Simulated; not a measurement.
# LaGe (Cmcm): zero-pressure volume and bulk modulus with RPBE + D4

An exercise on one series of results from a longer session: the logs are not shown, and one member is left open.

Method: DFT RPBE + D4, scalar-relativistic, plane waves, PAW.

1 further run of the same task is left out (set aside as unsound or not needed).

### The system as given

The structure is orthorhombic, space group Cmcm (No. 63). Conventional cell: a = 4.564 Å, b = 13.756 Å, c = 6.743 Å, α = 90.00°, β = 90.00°, γ = 90.00°. Around La (site symmetry m2m) lie 8 Ge at 3.15 to 3.32 Å and 5 La at 3.62 to 3.86 Å. La (site symmetry m2m) is surrounded by 6 Ge at 3.16 to 3.17 Å. Ge (site symmetry m) has 2 Ge at 2.64 to 2.81 Å as nearest neighbours.

As a file:

```
La Ge
1.0
     2.28183   -6.87782    0.00000
     2.28183    6.87782    0.00000
     0.00000    0.00000    6.74319
La Ge
4 4
Direct
  0.95226 0.04774 0.75000
  0.04774 0.95226 0.25000
  0.77396 0.22604 0.25000
  0.22604 0.77396 0.75000
  0.59871 0.40129 0.55436
  0.40129 0.59871 0.05436
  0.40129 0.59871 0.44564
  0.59871 0.40129 0.94564
```

At PBE, an earlier run found 1.34 GPa for this cell of 26.457 Å³/atom (6×6×4 mesh), metallic.

Set-up of the first run:

Input file input.yaml:

```yaml
crystal:
  lattice:
    - [2.2818298418, -6.8778185006, 0.0]
    - [2.2818298418, 6.8778185006, 0.0]
    - [0.0, 0.0, 6.7431899101]
  atoms:
    - { symbol: La, position: [0.9522568142, 0.0477431858, 0.75] }
    - { symbol: La, position: [0.0477431858, 0.9522568142, 0.25] }
    - { symbol: La, position: [0.7739568361, 0.2260431639, 0.25] }
    - { symbol: La, position: [0.2260431639, 0.7739568361, 0.75] }
    - { symbol: Ge, position: [0.5987086911, 0.4012913089, 0.5543622813] }
    - { symbol: Ge, position: [0.4012913089, 0.5987086911, 0.0543622813] }
    - { symbol: Ge, position: [0.4012913089, 0.5987086911, 0.4456377187] }
    - { symbol: Ge, position: [0.5987086911, 0.4012913089, 0.9456377187] }
basis:
  ecutwfc: 420
  ecutrho_ratio: 4
kpoints:
  mp_grid: { grid: [6, 6, 4] }
hamiltonian:
  xc: rpbe
  dispersion: d4
scf:
  occupations: { method: gaussian, width: 0.05 }
output:
  forces: true
  stress: true
  eigenvalues: true
relax:
  f_tol: 0.02
  max_steps: 40
  cell: { stress_tol: 0.2, fix: [volume] }
```

Launch:

```console
$ dft run input.yaml --threads 8 --pin off --max-ram 12288MiB --backend cpu --events-out ev --progress --plain --runs-dir out
```

Among the steps run: At the given cell; Stepping to 26.351 Å³/atom; Volume × 0.98 of the new zero; Volume × 1.02 of the new zero; Volume × 0.96 of the new zero; Volume × 1.04 of the new zero.

One table of the session follows, with a row left open; its other results are not shown here.

It belongs to the step «Energy and pressure against volume». 

```
volume (Å³/atom)  energy (meV/atom)  pressure (GPa)
          25.297               8.66            2.74
          25.824               2.04            1.29
          26.351               0.00           -0.03
          26.878                  ?               ?
          27.405               8.11           -2.35
```

**Question.** Estimate the row for volume (Å³/atom) = 26.878.

Worked estimate for «energy (meV/atom)». A straight line through the neighbours (26.351, 0.00) and (27.405, 8.11) gives 0.00 + (8.11 − 0.00) × (26.878 − 26.351) / (27.405 − 26.351) = 4.05; a parabola fitted to 3 rows on both sides gives 2.02.

**Answer.** energy (meV/atom): 2.15; pressure (GPa): -1.25. In «energy (meV/atom)» the line misses by +1.90 and the parabola by -0.13.

Timing: 7 of the runs behind this (inputs of 8 atoms) needed 12 to 23 s of wall time each (median 21 s), on 8 threads of Arm Neoverse V2. Among them: PBE fixed-volume relaxation, 20 s. The hosts were shared, so the times are rough. The program was a development build.
